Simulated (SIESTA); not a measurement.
The system is BaO2.

```
CELL_PARAMETERS angstrom
-1.90080 1.90080 3.38930
1.90080 -1.90080 3.38930
1.90080 1.90080 -3.38930
ATOMIC_POSITIONS crystal
Ba 0.00000 0.00000 0.00000
O 0.60930 0.60930 0.00000
O 0.39070 0.39070 0.00000
```

Base run:

```yaml
Program: SIESTA 5.4.2
Functional: BLYP
Potentials_or_basis: PseudoDojo 0.4 standard (PBE files)
Basis: DZP (energy shift 0.003 Ry; two zetas on semicore shells; d shell added on Ba)
Grid_cutoff: 800 Ry
Energy_shift: 0.003 Ry
k_mesh: 10 × 10 × 10
Occupations: fermi-dirac, width 0.05 eV
Spin: no spin polarisation
```

Its results: band gap on the k mesh 2.26 eV, direct; pressure 9.8 GPa; largest force 1.031 eV/Å.

Q: The run is repeated on the same cell with these changes: functional from BLYP to AM05; potentials or basis from PseudoDojo 0.4 standard (PBE files) to PseudoDojo 0.4 standard (PBEsol files). What comes out?

A: Band gap on the k mesh 2.00 eV, direct; pressure 1.4 GPa; largest force 0.027 eV/Å.

Caveats: this set's barium file shifts pressures by up to 1 GPa against other sets; the potentials were made for another functional, which shifts forces and pressure; spin-orbit coupling is left out, which moves the levels of the heavy elements; the basis of atomic orbitals isn't converged, which shifts pressures, moduli and gaps.

Wall-clock times with 3 atoms in the input: AM05 band structure, 1.7 min; BLYP band structure, 1.8 min. They ran on one thread of Intel Xeon Platinum 8259CL (Skylake/Cascade Lake). Launch command of the longer: `siesta < BaO2.fdf > BaO2.out 2>&1`. This isn't a like-for-like benchmark. The hosts were shared with other jobs.
